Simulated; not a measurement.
The system is Si.

```
Si
1.0
    -0.38151    1.90030    1.97204
     1.69610    0.02694    1.56359
     1.96856    1.76430   -0.24552
Si
1
Direct
  0.00000 0.00000 0.00000
```

This isn't the form of Si at room conditions, which is diamond.

The cell isn't the ideal one: cell sheared at random, sigma 0.1, atoms nudged by 0.01 Å.

```yaml
Program: an electronic-structure code
Task: relaxation of cell and atoms
Functional: HSE06
Potentials_or_basis: built-in PAW
Cutoff: "420 eV (not typed: the program's choice for these potentials)"
k_mesh: 5 × 7 × 6
Occupations: fermi-dirac, width 0.05 eV
Spin: no spin polarisation
```

At the start: volume 13.49 Å³/atom.

Task: How do energy, volume and symmetry change on relaxing?

Result: It ends after 33 steps and the volume is 14.91 Å³/atom (+10.5 %); space group Cmmm (No. 65, to 0.05 Å).

Step by step:
| step | energy change (eV) | largest force (eV/Å) | volume (Å³) |
| --- | --- | --- | --- |
| 1 | 0.0000 | 0.0000 | 13.49 |
| 2 | -0.0625 | 0.0000 | 13.98 |
| 3 | -0.1270 | 0.0000 | 14.57 |
| 4 | -0.1606 | 0.0000 | 14.76 |
| 5 | -0.1729 | 0.0000 | 14.78 |
| 6 | -0.1794 | 0.0000 | 14.57 |
| 7 | -0.1814 | 0.0000 | 14.09 |
| 8 | -0.1875 | 0.0000 | 14.79 |
| 9 | -0.2015 | 0.0000 | 14.73 |
| 10 | -0.2075 | 0.0000 | 14.67 |
| 11 | -0.2117 | 0.0000 | 14.61 |
| 12 | -0.2150 | 0.0000 | 14.57 |
| 13 | -0.2164 | 0.0000 | 14.59 |
| 14 | -0.2255 | 0.0000 | 14.50 |
| 15 | -0.2291 | 0.0000 | 14.54 |
| 16 | -0.2570 | 0.0000 | 14.74 |
| 17 | -0.2939 | 0.0000 | 14.90 |
| 18 | -0.3358 | 0.0000 | 15.10 |
| 19 | -0.3910 | 0.0000 | 15.15 |
| 20 | -0.4053 | 0.0000 | 15.02 |
| 21 | -0.4059 | 0.0000 | 14.92 |
| 22 | -0.4065 | 0.0000 | 14.84 |
| 23 | -0.4067 | 0.0000 | 14.82 |
| 24 | -0.4068 | 0.0000 | 14.84 |
| 25 | -0.4068 | 0.0000 | 14.85 |
| 26 | -0.4068 | 0.0000 | 14.85 |
| 27 | -0.4210 | 0.0000 | 14.85 |
| 28 | -0.4213 | 0.0000 | 14.88 |
| 29 | -0.4216 | 0.0000 | 14.91 |
| 30 | -0.4217 | 0.0000 | 14.91 |
| 31 | -0.4217 | 0.0000 | 14.91 |
| 32 | -0.4217 | 0.0000 | 14.91 |
| 33 | -0.4217 | 0.0000 | 14.91 |

Final structure:
```cif
data_structure
_symmetry_space_group_name_H-M 'P 1'
_symmetry_Int_Tables_number 1
_cell_length_a 2.4329
_cell_length_b 2.7366
_cell_length_c 2.5193
_cell_angle_alpha 62.716
_cell_angle_beta 89.963
_cell_angle_gamma 89.604
_cell_volume 14.91
loop_
_atom_site_label
_atom_site_type_symbol
_atom_site_fract_x
_atom_site_fract_y
_atom_site_fract_z
_atom_site_occupancy
Si1 Si 0.00000 0.00000 0.00000 1
```

Caveat: the k mesh is coarse (spacing up to 0.50 Å⁻¹), so the values aren't converged, least of all with exact exchange; the plane-wave basis is chosen anew once the cell has moved, so the energies of steps on either side of that aren't comparable; the PAW data sets come from PBE, with cores solved anew for the run's functional, which leaves a small shift of forces and pressure.

Timing: the HSE06 cell relaxation behind this needed 4.6 min of wall time on one NVIDIA H100 GPU, with 2 threads of AMD EPYC 7R13 (Zen 3). The host was shared, so the time is rough. The program was a development build.
